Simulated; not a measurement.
# An input for Cr₂O₃

We look at Cr₂O₃: the coordinates of a database entry, unrelaxed (space group R-3c), with 10 atoms per cell. Forces or pressure are large there, so the entry is far from the computed equilibrium and may be faulty or of a sample under other conditions. Source: COD entry 9014594; the sample's temperature and pressure aren't taken into account, and it need not be the stable phase.

All numbers below come from DFT, PBE, PAW, plane waves, scalar-relativistic.

```yaml
crystal:
  lattice:
    - [2.37800069, 1.37293934, 4.36967]
    - [-2.37800069, 1.37293934, 4.36967]
    - [0.0, -2.74587868, 4.36967]
  atoms:
    - { symbol: Cr, position: [0.8463, 0.8463, 0.8463] }
    - { symbol: Cr, position: [0.6537, 0.6537, 0.6537] }
    - { symbol: Cr, position: [0.1537, 0.1537, 0.1537] }
    - { symbol: Cr, position: [0.3463, 0.3463, 0.3463] }
    - { symbol: O, position: [0.0643, 0.4357, 0.75] }
    - { symbol: O, position: [0.75, 0.0643, 0.4357] }
    - { symbol: O, position: [0.4357, 0.75, 0.0643] }
    - { symbol: O, position: [0.9357, 0.5643, 0.25] }
    - { symbol: O, position: [0.25, 0.9357, 0.5643] }
    - { symbol: O, position: [0.5643, 0.25, 0.9357] }
hamiltonian:
  xc: pbe
  pseudopotentials: { kind: paw }
basis:
  ecutwfc: 420
kpoints:
  mp_grid: { grid: [4, 4, 4] }
scf:
  occupations: { method: fermi_dirac, width: 0.05 }
  lower_state_search: "off"
  algorithm: density_mixing
  max_iter: 60
  mixing: { algorithm: anderson, ndim: 8, beta: 3.0 }
output:
  forces: true
  stress: true
```

A semilocal functional without U tends to delocalise d and f electrons, and can give a metal where the real compound is an insulator. Spin is off, though the compound may be magnetic.

Launched as:
```sh
dft run input.yaml --threads 2 --pin off --max-ram 5120MiB --backend cpu --events-out ev --progress --plain --runs-dir out
```

Machine: 2 threads of Arm Neoverse V2, with other jobs on the host.

Q: Does the program run this input?

A: No, it refuses it: invalid value for `scf.mixing.beta`: must be finite and in (0, 1]; got 3

Q: What has to change?

A: The setting at fault is “Anderson, β 3.0, history 8”: with the default settings (MSR1 mixing, preconditioner LDOS) the same cell converges in 6 iterations, with no gap on the k-mesh. Changes that cure it: β lowered to 0.75 (6 iterations).
